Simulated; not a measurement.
A relaxation computed with an electronic-structure code, from input to last step.

```yaml
crystal:
  lattice:
    - [3.4151226, 0.0, 0.0]
    - [0.0, 4.7322768, 0.0]
    - [0.0, 0.0, 5.0026808]
  atoms:
    - { symbol: In, position: [0.0, 0.7362599461, 0.0121263095] }
    - { symbol: In, position: [0.5, 0.2637400539, 0.5121263095] }
    - { symbol: H, position: [0.0, 0.7872428601, 0.4762799632] }
    - { symbol: H, position: [0.5, 0.2127571399, 0.9762799632] }
    - { symbol: O, position: [0.0, 0.9606575967, 0.3511171229] }
    - { symbol: O, position: [0.5, 0.0393424033, 0.8511171229] }
    - { symbol: O, position: [0.0, 0.490280443, 0.6424766044] }
    - { symbol: O, position: [0.5, 0.509719557, 0.1424766044] }
basis:
  ecutwfc: 420
kpoints:
  mp_grid: { grid: [8, 6, 6] }
hamiltonian:
  xc: pbe
scf:
  occupations: { method: gaussian, width: 0.02 }
output:
  forces: true
  stress: true
  eigenvalues: true
relax:
  adjacent_minimum: "off"
  f_tol: 0.02
  max_steps: 40
```

```bash
dft run input.yaml --threads 1 --pin off --max-ram 2560MiB --backend cpu --events-out ev --progress --plain --runs-dir out
```

Method: DFT PBE, scalar-relativistic, plane waves, PAW.

Of 8 frames 8 are shown, positions in Å and forces in eV/Å; the SCF threshold varies from step to step.

```xyz
8
Lattice="3.4151 0.0000 0.0000 0.0000 4.7323 0.0000 0.0000 0.0000 5.0027" Properties=species:S:1:pos:R:3:forces:R:3 pbc="T T T" step=1 free_energy_over_end_meV_per_atom=72.02
In    0.0000    3.4842    0.0607    0.0000   -1.0680   -2.2430
In    1.7076    1.2481    2.5620    0.0000    1.0680   -2.2430
H     0.0000    3.7255    2.3827    0.0000    0.0860    0.0220
H     1.7076    1.0068    4.8840    0.0000   -0.0860    0.0220
O     0.0000    4.5461    1.7565    0.0000    1.3320    2.0050
O     1.7076    0.1862    4.2579    0.0000   -1.3320    2.0050
O     0.0000    2.3201    3.2141    0.0000    1.2110    0.2160
O     1.7076    2.4121    0.7128    0.0000   -1.2110    0.2160
8
Lattice="3.4151 0.0000 0.0000 0.0000 4.7323 0.0000 0.0000 0.0000 5.0027" Properties=species:S:1:pos:R:3:forces:R:3 pbc="T T T" step=2 free_energy_over_end_meV_per_atom=9.42
In    0.0000    3.4293    0.0574    0.0000   -0.4060   -0.7300
In    1.7076    1.3030    2.5588    0.0000    0.4060   -0.7300
H     0.0000    3.8622    2.4220    0.0000   -0.0970   -0.0800
H     1.7076    0.8701    4.9233    0.0000    0.0970   -0.0800
O     0.0000    4.6576    1.7725    0.0000    0.4500    0.7020
O     1.7076    0.0747    4.2739    0.0000   -0.4500    0.7020
O     0.0000    2.4572    3.1620    0.0000    0.2630    0.1070
O     1.7076    2.2751    0.6607    0.0000   -0.2630    0.1070
8
Lattice="3.4151 0.0000 0.0000 0.0000 4.7323 0.0000 0.0000 0.0000 5.0027" Properties=species:S:1:pos:R:3:forces:R:3 pbc="T T T" step=3 free_energy_over_end_meV_per_atom=1.52
In    0.0000    3.4092    0.0440    0.0000    0.0980   -0.2210
In    1.7076    1.3231    2.5454    0.0000   -0.0980   -0.2210
H     0.0000    3.8690    2.4215    0.0000   -0.0220    0.0250
H     1.7076    0.8633    4.9229    0.0000    0.0220    0.0250
O     0.0000    4.6850    1.8001    0.0000    0.1510    0.1880
O     1.7076    0.0473    4.3014    0.0000   -0.1510    0.1880
O     0.0000    2.4826    3.1483    0.0000    0.0310    0.0070
O     1.7076    2.2497    0.6470    0.0000   -0.0310    0.0070
8
Lattice="3.4151 0.0000 0.0000 0.0000 4.7323 0.0000 0.0000 0.0000 5.0027" Properties=species:S:1:pos:R:3:forces:R:3 pbc="T T T" step=4 free_energy_over_end_meV_per_atom=0.18
In    0.0000    3.4233    0.0201    0.0000    0.0170    0.0600
In    1.7076    1.3090    2.5215    0.0000   -0.0170    0.0600
H     0.0000    3.8614    2.4312    0.0000   -0.0560   -0.0300
H     1.7076    0.8709    4.9325    0.0000    0.0560   -0.0300
O     0.0000    4.6904    1.8235    0.0000    0.0000   -0.0100
O     1.7076    0.0418    4.3248    0.0000    0.0000   -0.0100
O     0.0000    2.4752    3.1391    0.0000    0.0170   -0.0190
O     1.7076    2.2571    0.6378    0.0000   -0.0170   -0.0190
8
Lattice="3.4151 0.0000 0.0000 0.0000 4.7323 0.0000 0.0000 0.0000 5.0027" Properties=species:S:1:pos:R:3:forces:R:3 pbc="T T T" step=5 free_energy_over_end_meV_per_atom=0.05
In    0.0000    3.4263    0.0211    0.0000    0.0130    0.0390
In    1.7076    1.3059    2.5225    0.0000   -0.0130    0.0390
H     0.0000    3.8504    2.4301    0.0000    0.0070   -0.0410
H     1.7076    0.8819    4.9315    0.0000   -0.0070   -0.0410
O     0.0000    4.6878    1.8258    0.0000   -0.0420    0.0160
O     1.7076    0.0445    4.3272    0.0000    0.0420    0.0160
O     0.0000    2.4798    3.1369    0.0000   -0.0110   -0.0140
O     1.7076    2.2525    0.6355    0.0000    0.0110   -0.0140
8
Lattice="3.4151 0.0000 0.0000 0.0000 4.7323 0.0000 0.0000 0.0000 5.0027" Properties=species:S:1:pos:R:3:forces:R:3 pbc="T T T" step=6 free_energy_over_end_meV_per_atom=0.03
In    0.0000    3.4298    0.0221    0.0000   -0.0040   -0.0070
In    1.7076    1.3025    2.5235    0.0000    0.0040   -0.0070
H     0.0000    3.8406    2.4262    0.0000   -0.0450    0.0420
H     1.7076    0.8916    4.9276    0.0000    0.0450    0.0420
O     0.0000    4.6807    1.8295    0.0000    0.0710   -0.0500
O     1.7076    0.0516    4.3308    0.0000   -0.0710   -0.0500
O     0.0000    2.4785    3.1362    0.0000   -0.0210    0.0160
O     1.7076    2.2538    0.6348    0.0000    0.0210    0.0160
8
Lattice="3.4151 0.0000 0.0000 0.0000 4.7323 0.0000 0.0000 0.0000 5.0027" Properties=species:S:1:pos:R:3:forces:R:3 pbc="T T T" step=7 free_energy_over_end_meV_per_atom=0.00
In    0.0000    3.4294    0.0220    0.0000   -0.0020    0.0000
In    1.7076    1.3029    2.5233    0.0000    0.0020    0.0000
H     0.0000    3.8422    2.4268    0.0000   -0.0010    0.0010
H     1.7076    0.8900    4.9282    0.0000    0.0010    0.0010
O     0.0000    4.6830    1.8275    0.0000   -0.0010   -0.0010
O     1.7076    0.0493    4.3289    0.0000    0.0010   -0.0010
O     0.0000    2.4771    3.1376    0.0000    0.0000    0.0000
O     1.7076    2.2551    0.6363    0.0000    0.0000    0.0000
8
Lattice="3.4151 0.0000 0.0000 0.0000 4.7323 0.0000 0.0000 0.0000 5.0027" Properties=species:S:1:pos:R:3:forces:R:3 pbc="T T T" step=8 free_energy_over_end_meV_per_atom=0.00
In    0.0000    3.4294    0.0220    0.0000   -0.0020    0.0000
In    1.7076    1.3029    2.5233    0.0000    0.0020    0.0000
H     0.0000    3.8422    2.4268    0.0000   -0.0010    0.0010
H     1.7076    0.8900    4.9282    0.0000    0.0010    0.0010
O     0.0000    4.6830    1.8275    0.0000   -0.0010   -0.0010
O     1.7076    0.0493    4.3289    0.0000    0.0010   -0.0010
O     0.0000    2.4771    3.1376    0.0000   -0.0010    0.0000
O     1.7076    2.2551    0.6363    0.0000    0.0010    0.0000
```

The run took 2.8 min on 1 thread of Arm Neoverse V1, on a shared host, peak memory 0.43 GiB.